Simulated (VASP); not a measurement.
# SnS (Fm-3m) in VASP: notebook

The runs below take SnS through single point, with PBE, PBE+D2.

Everything below comes from runs of VASP 6.6.1. Logs are shortened: lines on timing, memory, paths and dates and some standing lists are left out, and cuts for length are marked.

**1. Starting point**

Symmetry: Fm-3m, No. 225, cubic system. Conventional cell: a = 5.800 Å, b = 5.800 Å, c = 5.800 Å, α = 90.00°, β = 90.00°, γ = 90.00°. Sn (site symmetry m-3m) is surrounded by 6 S at 2.90 Å. S (site symmetry m-3m) has 6 Sn at 2.90 Å as nearest neighbours.

Measurements of this composition are mostly on another form, of space group No. 62.

**2. Single point, PBE**

Contents of INCAR:

```
  ALGO = Normal
  EDIFF = 1E-6
  ENCUT = 500
  GGA = PE
  ISIF = 2
  ISMEAR = 0
  LASPH = T
  LCHARG = T
  LELF = T
  LREAL = F
  LVHAR = T
  LWAVE = F
  NELM = 80
  PREC = Accurate
  SIGMA = 0.02
```

Contents of KPOINTS:

```
k-points
0
Gamma
  8 8 8
```

Contents of POSCAR:

```
SnS
1.0
    0.0000000000      2.9000000000      2.9000000000
    2.9000000000      0.0000000000      2.9000000000
    2.9000000000      2.9000000000      0.0000000000
Sn S
1 1
Cartesian
    2.9000000000      2.9000000000      2.9000000000
    0.0000000000      0.0000000000      0.0000000000
```

Potentials or basis: VASP PAW PBE potentials, release 64 (Sn, S).

Launch:

```
cat potpaw_PBE.64/Sn/POTCAR potpaw_PBE.64/S/POTCAR > POTCAR
mpirun -np 1 vasp_std > vasp.out
```

OUTCAR:

```text
EDIFF = 1E-6
   ENCUT = 500
   GGA = PE
   ISIF = 2
   ISMEAR = 0
   LASPH = T
   LREAL = F
   NELM = 80
   PREC = Accurate

 ion  position               nearest neighbor table
   1  0.500  0.500  0.500-   2 2.90   2 2.90   2 2.90   2 2.90   2 2.90   2 2.90
   2  0.000  0.000  0.000-   1 2.90   1 2.90   1 2.90   1 2.90   1 2.90   1 2.90

  LATTYP: Found a face centered cubic cell.
 ALAT       =     5.8000000000

  Lattice vectors:

 A1 = (   0.0000000000,   2.9000000000,   2.9000000000)
 A2 = (   2.9000000000,   0.0000000000,   2.9000000000)
 A3 = (   2.9000000000,   2.9000000000,   0.0000000000)

Analysis of symmetry for initial positions (statically):
=====================================================================
 Subroutine PRICEL returns:
 Original cell was already a primitive cell.

 Routine SETGRP: Setting up the symmetry group for a
 face centered cubic supercell.

 Subroutine GETGRP returns: Found 48 space group operations
 (whereof 48 operations were pure point group operations)
 out of a pool of 48 trial point group operations.

The static configuration has the point symmetry O_h .

Analysis of symmetry for dynamics (positions and initial velocities):
=====================================================================
 Subroutine PRICEL returns:
 Original cell was already a primitive cell.

 Routine SETGRP: Setting up the symmetry group for a
 face centered cubic supercell.

 Subroutine GETGRP returns: Found 48 space group operations
 (whereof 48 operations were pure point group operations)
 out of a pool of 48 trial point group operations.

The dynamic configuration has the point symmetry O_h .

 Subroutine INISYM returns: Found 48 space group operations
 (whereof 48 operations are pure point group operations),
 and found     1 'primitive' translations

----------------------------------------------------------------------------------------

                                     Primitive cell

  volume of cell :      48.7780

  direct lattice vectors                    reciprocal lattice vectors
     0.000000000  2.900000000  2.900000000    -0.172413793  0.172413793  0.172413793
     2.900000000  0.000000000  2.900000000     0.172413793 -0.172413793  0.172413793
     2.900000000  2.900000000  0.000000000     0.172413793  0.172413793 -0.172413793

  length of vectors
     4.101219331  4.101219331  4.101219331     0.298629450  0.298629450  0.298629450

  position of ions in fractional coordinates (direct lattice)
[... 90 lines left out ...]
   ISYM   =      2    0-nonsym 1-usesym 2-fastsym
   POTIM  = 0.5000    time-step for ionic-motion
   TEBEG  =    0.0;   TEEND  =   0.0 temperature during run
   PSTRESS=    0.0 pullay stress
   NELECT =      10.0000    total number of electrons
   NUPDOWN=      -1.0000    fix difference up-down
   EMIN   =  10.00;   EMAX   =-10.00  energy-range for DOS
   EFERMI =   0.00;   METHOD = LEGACY
   ISMEAR =     0;   SIGMA  =   0.02  broadening in eV -4-tet -1-fermi 0-gaus
   EFERMI_NEDOS =   21; number of points for ismear=-14 and -15
   IALGO  =     38    algorithm
   IMIX   =      4    mixing-type and parameters
     AMIX     =   0.40;   BMIX     =  1.00
     AMIX_MAG =   1.60;   BMIX_MAG =  1.00
  volume/ion in A,a.u.               =      24.39       164.59
  Fermi-wavevector in a.u.,A,eV,Ry     =   0.965310  1.824172 12.678229  0.931824
  Thomas-Fermi vector in A             =   2.095016
   LORBIT       =      0    0 simple, 1 ext, 2 COOP (PROOUT), +10 PAW based schemes
   GGA     = PE    functional components
   LHFCALC =     F    Hartree Fock is set to
   AEXX    =    0.0000 exact exchange contribution
   IVDW    =     0    specifies the selected vdW correction
   LEPSILON=     F    determine dielectric tensor
   LRPA    =     F    only Hartree local field effects (RPA)
 non-spin polarized calculation
 Gauss-broadening in eV      SIGMA  =   0.02
  energy-cutoff  :      500.00
  volume of cell :       48.78
 maximum number of plane-waves:      1254
 NGX is ok and might be reduce to    30
   NGX = 15   NGY = 15   NGZ = 15

 number of electron      10.0000000 magnetization

 number of electron       9.9999998 magnetization

 Free energy of the ion-electron system (eV)
  ---------------------------------------------------
  ext. energy  EPLUGINS =         0.00000000
  ---------------------------------------------------
  free energy    TOTEN  =        -8.78942350 eV

  energy without entropy =       -8.78942350  energy(sigma->0) =       -8.78942350

 E-fermi :   5.1920     XC(G=0):  -9.7339

 val. band max:        5.1037992996   @ k =   0.5000   0.0000   0.0000
 cond. band min:       5.7296024729   @ k =   0.5000   0.0000   0.0000
 fundamental gap:      0.6258031734
 Fermi energy:         5.1920056025

 k-point     1 :       0.0000    0.0000    0.0000
  band No.  band energies     occupation
      1      -8.9264      2.00000
      2       0.2715      2.00000
      3       2.4922      2.00000
      4       2.4922      2.00000
      5       2.4922      2.00000
      6       9.9156      0.00000
      7       9.9156      0.00000
      8       9.9156      0.00000
      9      11.0380      0.00000
[... 325 lines left out ...]
 k-point    29 :      -0.2500    0.5000    0.2500
  band No.  band energies     occupation
      1      -7.4794      2.00000
      2      -1.8664      2.00000
      3       0.0239      2.00000
      4       0.0239      2.00000
      5       4.0167      2.00000
      6       6.8514      0.00000
      7       9.5288      0.00000
      8       9.5288      0.00000
      9      12.7469      0.00000

------------------------ aborting loop because EDIFF is reached ----------------------------------------

  FORCE on cell =-STRESS in cart. coord.  units (eV):
  Direction    XX          YY          ZZ          XY          YZ          ZX
  --------------------------------------------------------------------------------------
  -------------------------------------------------------------------------------------
  Total        0.3026208      0.3026208      0.3026208      0.0000000      0.0000000      0.0000000
  in kB        9.9399773      9.9399773      9.9399773      0.0000000      0.0000000      0.0000000
  external PRESSURE =       9.9399773 kB  Pullay stress =       0.0000000 kB

 VOLUME and BASIS-vectors are now :
 -----------------------------------------------------------------------------
  energy-cutoff  :      500.00
  volume of cell :       48.78
      direct lattice vectors                 reciprocal lattice vectors
     0.000000000  2.900000000  2.900000000    -0.172413793  0.172413793  0.172413793
     2.900000000  0.000000000  2.900000000     0.172413793 -0.172413793  0.172413793
     2.900000000  2.900000000  0.000000000     0.172413793  0.172413793 -0.172413793

 POSITION                                       TOTAL-FORCE (eV/Angst)
 -----------------------------------------------------------------------------------
      2.90000      2.90000      2.90000         0.000000     -0.000000     -0.000000
      0.00000      0.00000      0.00000         0.000000      0.000000      0.000000
 -----------------------------------------------------------------------------------
    total drift:                               -0.000000      0.000000      0.000000

  FREE ENERGIE OF THE ION-ELECTRON SYSTEM (eV)
  ---------------------------------------------------
  free  energy   TOTEN  =        -8.7894235045 eV

  energy  without entropy=       -8.7894235045  energy(sigma->0) =       -8.78942350
```

It took 7.2 s on 1 thread of AMD EPYC 9R45 (Zen 5), shared host; peak memory 0.14 GiB.

What came out:

```yaml
Free_energy: -8.7894 eV
Pressure: 1.0 GPa
Band_gap_on_the_k_mesh: 0.63 eV, direct
```

Levels at points of the mesh, in eV from the valence-band top:
```
           k point  band 3  band 4  band 5  band 6  band 7  band 8
(0.00, 0.00, 0.00)   -2.61   -2.61   -2.61    4.81    4.81    4.81
(0.50, 0.00, 0.00)   -2.41   -2.41    0.00    0.63    1.44    1.44
(0.50, 0.50, 0.00)   -5.87   -3.99   -3.99    3.01    5.45    5.45
```

Caveat: spin-orbit coupling is left out, which moves the levels of the heavy elements. A k mesh can miss the band edges.

**3. Single point, PBE**

Contents of run.py:

```python
from ase.calculators.vasp import Vasp
from ase.dft.bandgap import bandgap
from ase.io import read

atoms = read('POSCAR')
calc = Vasp(
    directory='calc',
    xc='pbe',
    pp='PBE',
    setups='minimal',
    prec='Accurate',
    encut=500,
    ediff=1e-06,
    ismear=0,
    sigma=0.02,
    lreal=False,
    lasph=True,
    nelm=60,
    algo='Fast',
    isif=2,
    lwave=False,
    lcharg=False,
    kpts=[8, 8, 8],
    gamma=True,
)
atoms.calc = calc

print('energy (eV):', atoms.get_potential_energy())
print('free energy (eV):', atoms.get_potential_energy(force_consistent=True))
print('forces (eV/A):')
print(atoms.get_forces())
print('stress (eV/A^3, Voigt):', atoms.get_stress())
print('Fermi level (eV):', calc.get_fermi_level())
gap, top, bottom = bandgap(calc)
print('band gap (eV):', gap, 'from (spin, k, band)', top, 'to', bottom)
```

Edit POSCAR of step 2 so:

```diff
@@ -7,4 +7,4 @@
 1 1
-Cartesian
-    2.9000000000      2.9000000000      2.9000000000
+Direct
+    0.5000000000      0.5000000000      0.5000000000
     0.0000000000      0.0000000000      0.0000000000
```

Potentials or basis: VASP PAW PBE potentials, release 64 (Sn, S).

Launch:

```
python run.py
```

Run time: 9.9 s. Hardware: 1 thread of AMD EPYC 9R45 (Zen 5), shared host; peak memory 0.14 GiB.

Results (log left out):

- Free energy: -8.7894 eV
- Pressure: 1.0 GPa
- Band gap on the k mesh: 0.63 eV, direct

Levels at points of the mesh, in eV from the valence-band top:
```tsv
k point	band 2	band 3	band 4	band 5	band 6	band 7	band 8	band 9
(0.00, 0.00, 0.00)	-4.83	-2.61	-2.61	-2.61	4.81	4.81	4.81	5.93
(0.50, 0.00, 0.00)	-8.29	-2.41	-2.41	0.00	0.63	1.44	1.44	8.28
(0.50, 0.50, 0.00)	-5.87	-5.87	-3.99	-3.99	3.01	5.45	5.45	5.52
```

Caveat: spin-orbit coupling is left out, which moves the levels of the heavy elements. A k mesh can miss the band edges.

**4. Single point, PBE+D2 (atoms moved at random, drawn with an rms of 0.05 Å)**

Contents of INCAR:

```
SYSTEM = SnS
PREC = Accurate
ENCUT = 600
EDIFF = 1E-6
ISMEAR = 0
SIGMA = 0.01
LREAL = .FALSE.
LASPH = .TRUE.
NELM = 60
ALGO = Normal
ISIF = 2
LWAVE = .FALSE.
LCHARG = .FALSE.
GGA = PE
IVDW = 1
```

Contents of KPOINTS:

```
Automatic mesh
0
G
  8 8 8
  0 0 0
```

Contents of POSCAR:

```
SnS
4.1012
    0.000000000000      0.707110114113      0.707110114113
    0.707110114113      0.000000000000      0.707110114113
    0.707110114113      0.707110114113      0.000000000000
Sn S
1 1
Direct
    0.5071720000      0.5029090000      0.4996910000
   -0.0037280000      0.0118650000     -0.0006810000
```

Potentials or basis: VASP PAW PBE potentials, release 64 (Sn_d_GW, S_GW).

Launch:

```
cat potpaw_PBE.64/Sn_d_GW/POTCAR potpaw_PBE.64/S_GW/POTCAR > POTCAR
mpirun -np 1 vasp_std > vasp.out
```

It took 2.3 min on 1 thread of AMD EPYC 9R45 (Zen 5), shared host; peak memory 0.44 GiB.

It converged, with:

| Quantity | Value |
| --- | --- |
| Free energy | -9.4314 eV |
| Pressure | -1.8 GPa |
| Largest force | 0.006 eV/Å |
| Band gap on the k mesh | 0.63 eV, direct |
| Dispersion energy per atom | -0.326 eV |

Forces in eV/Å, atoms in the order of the input:
```
Sn  -0.003  0.005  0.001
S    0.003 -0.005 -0.001
```

Levels at points of the mesh, in eV from the valence-band top:
```
           k point  band 8  band 9  band 10  band 11  band 12  band 13
(0.00, 0.00, 0.00)   -2.62   -2.61    -2.61     4.78     4.79     4.81
(0.50, 0.00, 0.00)   -2.40   -2.40    -0.01     0.64     1.43     1.44
(0.00, 0.50, 0.00)   -2.41   -2.40    -0.01     0.63     1.43     1.44
(0.00, 0.00, 0.50)   -2.40   -2.40     0.00     0.63     1.44     1.44
(0.50, 0.50, 0.50)   -2.40   -2.40     0.00     0.63     1.44     1.44
(0.50, 0.50, 0.00)   -5.85   -4.00    -3.99     2.99     5.44     5.46
(0.00, 0.50, 0.50)   -5.78   -4.00    -4.00     3.00     5.44     5.45
(0.50, 0.00, 0.50)   -5.75   -4.00    -4.00     3.00     5.44     5.44
```

Caveat: spin-orbit coupling is left out, which moves the levels of the heavy elements.

**5. Single point, PBE**

Contents of INCAR:

```
  PREC = Accurate
  ENCUT = 500
  EDIFF = 1E-7
  ISMEAR = 0
  SIGMA = 0.02
  LREAL = False
  LASPH = True
  NELM = 100
  ALGO = Normal
  ISIF = 2
  LWAVE = False
  LCHARG = False
  GGA = PE
```

Contents of KPOINTS:

```
regular mesh
0
Gamma
  4 4 4
```

Contents of POSCAR:

```
SnS
1.0
    0.0000000000      2.9000000000      2.9000000000
    2.9000000000      0.0000000000      2.9000000000
    2.9000000000      2.9000000000      0.0000000000
Sn S
1 1
Direct
    0.5000000000      0.5000000000      0.5000000000
    0.0000000000      0.0000000000      0.0000000000
```

Launch:

```
cat potpaw_PBE.64/Sn_d_GW/POTCAR potpaw_PBE.64/S_GW/POTCAR > POTCAR
mpirun -np 1 vasp_std > vasp.out
```

Run time: 5.8 s. Hardware: 1 thread of Intel Xeon 6975P-C (Granite Rapids), shared host; peak memory 0.17 GiB.

Results (log left out):

* Free energy: -8.8204 eV
* Pressure: -0.3 GPa
* Band gap on the k mesh: 0.61 eV, direct

Levels at points of the mesh, in eV from the valence-band top:
| k point | band 8 | band 9 | band 10 | band 11 | band 12 | band 13 |
| --- | --- | --- | --- | --- | --- | --- |
| (0.00, 0.00, 0.00) | -2.64 | -2.64 | -2.64 | 4.82 | 4.82 | 4.82 |
| (0.50, 0.00, 0.00) | -2.43 | -2.43 | 0.00 | 0.61 | 1.45 | 1.45 |
| (0.50, 0.50, 0.00) | -5.85 | -4.01 | -4.01 | 3.01 | 5.44 | 5.44 |

Caveat: the k mesh is coarse (spacing up to 0.47 Å⁻¹), so the values aren't converged; spin-orbit coupling is left out, which moves the levels of the heavy elements.

**6. The runs side by side**

| level | potentials or basis | cell | k mesh | cutoff (eV) | smearing | further INCAR settings | mesh quality | gap on the mesh (eV) | pressure (GPa) |
| --- | --- | --- | --- | --- | --- | --- | --- | --- | --- |
| PBE | VASP PAW PBE potentials, release 64 (Sn, S) | as given | 8 × 8 × 8 | 500 | gaussian 0.02 eV | ALGO = Normal; EDIFF = 1e-06 | not flagged | 0.63 | 1.0 |
| PBE | VASP PAW PBE potentials, release 64 (Sn, S) | as given | 8 × 8 × 8 | 500 | gaussian 0.02 eV | ALGO = Fast; EDIFF = 1.00e-06 | not flagged | 0.63 | 1.0 |
| PBE+D2 | VASP PAW PBE potentials, release 64 (Sn_d_GW, S_GW) | atoms moved at random, drawn with an rms of 0.05 Å | 8 × 8 × 8 | 600 | gaussian 0.01 eV | ALGO = Normal; EDIFF = 1e-06 | not flagged | 0.63 | -1.8 |
| PBE | VASP PAW PBE potentials, release 64 (Sn_d_GW, S_GW) | as given | 4 × 4 × 4 | 500 | gaussian 0.02 eV | ALGO = Normal; EDIFF = 1e-07 | coarse | 0.61 | -0.3 |

Alike in all rows: task single point; no spin polarisation.

Caveats: some runs use coarse meshes; spin-orbit coupling is left out, which moves the levels of the heavy elements.

Total energies depend on the potentials used, so only differences within one code and one set of settings carry meaning.
